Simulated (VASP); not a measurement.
Crystal: LiTaO3.

```
Li Ta O
1.0
     2.57700    1.48783    4.59433
    -2.57700    1.48783    4.59433
     0.00000   -2.97566    4.59433
Li Ta O
2 2 6
Direct
  0.28080 0.28080 0.28080
  0.78080 0.78080 0.78080
  0.00090 0.00090 0.00090
  0.50090 0.50090 0.50090
  0.11927 0.36370 0.72643
  0.72643 0.11927 0.36370
  0.36370 0.72643 0.11927
  0.22643 0.86370 0.61927
  0.86370 0.61927 0.22643
  0.61927 0.22643 0.86370
```

* Program: VASP 6.6.1
* Task: relaxation of cell and atoms
* Functional: PBE
* Potentials or basis: VASP PAW PBE potentials, release 64 (Li_sv, Ta_pv, O)
* Cutoff: 600 eV
* k mesh: 6 × 6 × 6
* Occupations: gaussian, width 0.03 eV
* Spin: no spin polarisation

At the start: pressure 5.7 GPa; volume 10.57 Å³/atom.

Problem. Where does the relaxation end?

Solution. Over 13 steps the energy falls by 4.9 meV/atom and the volume is 10.83 Å³/atom (+2.4 %); space group R3c (No. 161, to 0.05 Å).

Step by step:
| step | energy change (eV) | largest force (eV/Å) | pressure (GPa) | volume (Å³) |
| --- | --- | --- | --- | --- |
| 1 | 0.0000 | 0.2869 | 5.68 | 105.69 |
| 2 | 0.0531 | 0.5177 | -7.31 | 111.53 |
| 3 | -0.0456 | 0.0909 | 0.06 | 107.99 |
| 4 | -0.0456 | 0.0856 | 0.17 | 107.94 |
| 5 | -0.0474 | 0.0400 | 0.07 | 108.11 |
| 6 | -0.0479 | 0.0490 | -0.01 | 108.24 |
| 7 | -0.0482 | 0.0226 | -0.07 | 108.26 |
| 8 | -0.0483 | 0.0183 | -0.13 | 108.28 |
| 9 | -0.0483 | 0.0147 | 0.23 | 108.13 |
| 10 | -0.0484 | 0.0157 | 0.06 | 108.20 |
| 11 | -0.0484 | 0.0122 | 0.04 | 108.21 |
| 12 | -0.0485 | 0.0104 | 0.01 | 108.24 |
| 13 | -0.0486 | 0.0051 | -0.03 | 108.27 |

Final structure:
```
CELL_PARAMETERS angstrom
2.59567 1.49861 4.63894
-2.59567 1.49861 4.63894
0.00000 -2.99722 4.63894
ATOMIC_POSITIONS crystal
Li 0.28194 0.28194 0.28194
Li 0.78194 0.78194 0.78194
Ta 0.99993 0.99993 0.99993
Ta 0.49993 0.49993 0.49993
O 0.11850 0.36366 0.72707
O 0.72707 0.11850 0.36366
O 0.36366 0.72707 0.11850
O 0.22707 0.86366 0.61850
O 0.86366 0.61850 0.22707
O 0.61850 0.22707 0.86366
```

Caveat: the cutoff is under 1.25 times the usual one of these potentials, so pressure, stress and relaxed cells hold a basis-set (Pulay) error.

The PBE cell relaxation behind this (10 atoms in its input) took 5.1 min (wall time) on 4 MPI ranks of Intel Xeon Platinum 8375C (Ice Lake). Command: `mpirun -np 4 vasp_std > vasp.out`. The host was shared, so the time is rough.
